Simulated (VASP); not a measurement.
Wanted: the native input for a VASP 6.6.1 run.

```
Task                   : relaxation of cell and atoms
Functional             : PBE
Potentials or basis    : VASP PAW PBE potentials, release 64 (Si, O)
Cutoff                 : 600 eV
k mesh                 : 5 × 5 × 4
Occupations            : fermi-dirac, width 0.05 eV
Spin                   : no spin polarisation
Target pressure        : 5 GPa
Further INCAR settings : ALGO = Normal; EDIFF = 1e-06; IBRION = 2; EDIFFG = -0.01; NSW = 40; ISIF = 3
Target pressure        : 5 GPa
```

The structure of SiO2 lies in POSCAR:

```
SiO2
1.0
    4.9165578074      0.0000000000      0.0000000000
   -2.4582789037      4.2578639604      0.0000000000
    0.0000000000      0.0000000000      5.4316252501
Si O
3 6
Direct
    0.4687982300      0.0000000000      0.6666666667
    0.5312017700      0.5312017700      0.0000000000
    0.0000000000      0.4687982300      0.3333333333
    0.7314397900      0.1445383600      0.4521804000
    0.8554616400      0.5869014300      0.1188470667
    0.4130985700      0.2685602100      0.7855137333
    0.2685602100      0.4130985700      0.2144862667
    0.5869014300      0.8554616400      0.8811529333
    0.1445383600      0.7314397900      0.5478196000
```

The cell comes from a database or a generator and needn't be the stable form of this composition.

The input as run:

INCAR

```
SYSTEM = SiO2
ALGO = Normal
EDIFF = 1E-6
EDIFFG = -0.01
ENCUT = 600
GGA = PE
IBRION = 2
ISIF = 3
ISMEAR = -1
LASPH = .TRUE.
LCHARG = .FALSE.
LREAL = .FALSE.
LWAVE = .FALSE.
NELM = 60
NSW = 40
PREC = Accurate
PSTRESS = 50
SIGMA = 0.05
```

KPOINTS

```
k-points
0
G
  5 5 4
  0 0 0
```

Potentials or basis: VASP PAW PBE potentials, release 64 (Si, O).

The run is started by

```bash
$ cat potpaw_PBE.64/Si/POTCAR potpaw_PBE.64/O/POTCAR > POTCAR
$ mpirun -np 1 vasp_std > vasp.out
```

Results of the run:

```json
{
  "Relaxed volume": "11.89 Å³/atom",
  "Relaxed cell": "a = 4.807 Å, b = 4.807 Å, c = 5.347 Å, α = 90.00°, β = 90.00°, γ = 120.00°",
  "Space group after relaxing (to 0.05 Å)": "P3_221 (No. 154)",
  "Energy change on relaxing (the enthalpy is what falls)": "+12.4 meV/atom",
  "Ionic steps": "28",
  "Pressure after relaxing": "5.0 GPa",
  "Largest force after relaxing": "0.008 eV/Å",
  "Band gap on the k mesh": "6.03 eV, indirect (least direct gap 6.24 eV)"
}
```

Caveat: the cell is relaxed towards a set pressure, so the enthalpy falls and the energy may rise; an odd mesh through Γ misses points on the zone boundary, where band edges often lie.

Wall time 24 min on 1 thread of AMD EPYC 7571, with other jobs on the host, peak memory 0.25 GiB.
